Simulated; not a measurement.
Runs of the program on AgI. Symmetry: Fm-3m, No. 225, cubic system. The conventional cell has a = 6.169 Å, b = 6.169 Å, c = 6.169 Å, α = 90.00°, β = 90.00°, γ = 90.00°. I (site symmetry m-3m) has 6 Ag at 3.08 Å as nearest neighbours. Ag (site symmetry m-3m) is surrounded by 6 I at 3.08 Å. Measurements of this composition are mostly on another form, of space group No. 229.

```tsv
task	level	potentials or basis	spin	cell	k mesh	cutoff (eV)	smearing	other functionals evaluated on the density	sphere radius (all atoms)	basis error allowed	other keys	mesh quality	gap on the mesh (eV)	pressure (GPa)	moment (μB)
single point	PBEsol+D4	all-electron LAPW, scalar-relativistic	collinear, ferromagnetic start	as given	8 × 8 × 8	196	fermi-dirac 0.025 eV	PBE, RPBE, LDA	-	0.001 eV/atom	-	not flagged	(b)	-4.6	0.00
relaxation of the atoms	LDA	all-electron LAPW, scalar-relativistic	non-collinear, ferromagnetic start	atoms relaxed from: cell strained at random at fixed volume	6 × 6 × 6	-	fermi-dirac 0.1 eV	-	-	0.0005 eV/atom	-	not flagged	-	-5.2	0.00
elastic constants	r2SCAN+D4	all-electron LAPW, scalar-relativistic	off	as given	6 × 6 × 6	238	fixed	-	1.496 Å	0.0005 eV/atom	hamiltonian.pseudopotentials.lapw.muffin_tin_radii = 1.496	not flagged	(a)	-1.5	-
single point	PBE0+D3(BJ)+ATM	all-electron PAW datasets made for the crystal	off	as given	4 × 4 × 4	290	gaussian 0.01 eV	-	-	-	-	coarse	2.57	-2.2	-
```

Question: Fill in the values left out.

Answer: (a) 1.26; (b) 0.63.

Caveats: some runs use coarse meshes; spin-orbit coupling is left out, which moves the levels of the heavy elements (some runs); the starting moments weren't kept (some runs); the relaxation stopped at its first step, so nothing moved (some runs).

A k mesh can miss the band edges, and the runs leave out spin-orbit coupling on Ag, I.

The runs don't all hold the same shells in valence.

Runs at the PBE level aren't shown here.

Run times: 4 timed runs behind this (inputs of 2 atoms) took 18 s to 2.7 min of wall time each, on one thread of Intel Xeon Platinum 8488C (Sapphire Rapids). For example: PBEsol+D4 single point, 18 s; r2SCAN+D4 elastic-constant run, 59 s; LDA relaxation, 2.7 min. Launch command: `dft run input.yaml --threads 1 --pin off --max-ram 2560MiB --backend cpu --events-out ev --progress --plain --runs-dir out`. The times give a sense of scale, and aren't a controlled comparison. The hosts were shared with other jobs. The program was a development build.
